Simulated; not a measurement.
GaN: random displacements

Method: DFT r2SCAN, scalar-relativistic, plane waves, PAW. Settings: plane waves to 500 eV, k-mesh 6×6×6 (Γ-centred), Gaussian smearing 0.05 eV. No spin polarisation. Energies are free energies at this smearing, counted from the undisturbed cell; pressure is positive in compression.

The starting cell (relaxed at this level; this zinc-blende form isn't the usual structure):

```xyz
8
Lattice="4.4979 0.0000 0.0000 0.0000 -4.4979 0.0000 0.0000 0.0000 -4.4979" Properties=species:S:1:pos:R:3 pbc="T T T"
Ga    0.0000    0.0000    0.0000
Ga    2.2489   -2.2489    0.0000
Ga    2.2489    0.0000   -2.2489
Ga    0.0000   -2.2489   -2.2489
N     3.3734   -3.3734   -3.3734
N     1.1245   -1.1245   -3.3734
N     1.1245   -3.3734   -1.1245
N     3.3734   -1.1245   -1.1245
```

The atoms are displaced (Å, in the unstrained cell):

```
atom ux uy uz
 Ga1  -0.028   0.020  -0.004
 Ga2   0.057   0.037  -0.112
 Ga3  -0.004  -0.020  -0.002
 Ga4  -0.018   0.025   0.115
  N5   0.047   0.042   0.063
  N6   0.011  -0.043   0.003
  N7  -0.019  -0.002   0.023
  N8  -0.046  -0.060  -0.086
```

Strain (Voigt, engineering shear): (0.0024, -0.0132, -0.1134, -0.0458, 0.0647, -0.0598).

Q: What are the energy change, the stress and the forces?

A: ΔE = 356.5 meV/atom; stress (xx, yy, zz, yz, xz, xy; compression positive) (36.84, 38.61, 43.21, 10.39, -24.17, 14.88) GPa; gap on the mesh 2.24 eV.
```tsv
atom	Fx (eV/Å)	Fy	Fz
Ga1	0.36	-1.68	1.23
Ga2	-2.38	-3.19	4.22
Ga3	0.01	0.13	-0.14
Ga4	3.31	-2.11	-1.68
N5	-1.66	-0.23	-1.57
N6	-0.71	1.06	-1.04
N7	0.27	0.55	-1.03
N8	0.81	5.47	0.01
```

Cost: 1 run of about 1.5 core-minutes, on Intel Xeon Platinum 8375C (Ice Lake) (shared hosts).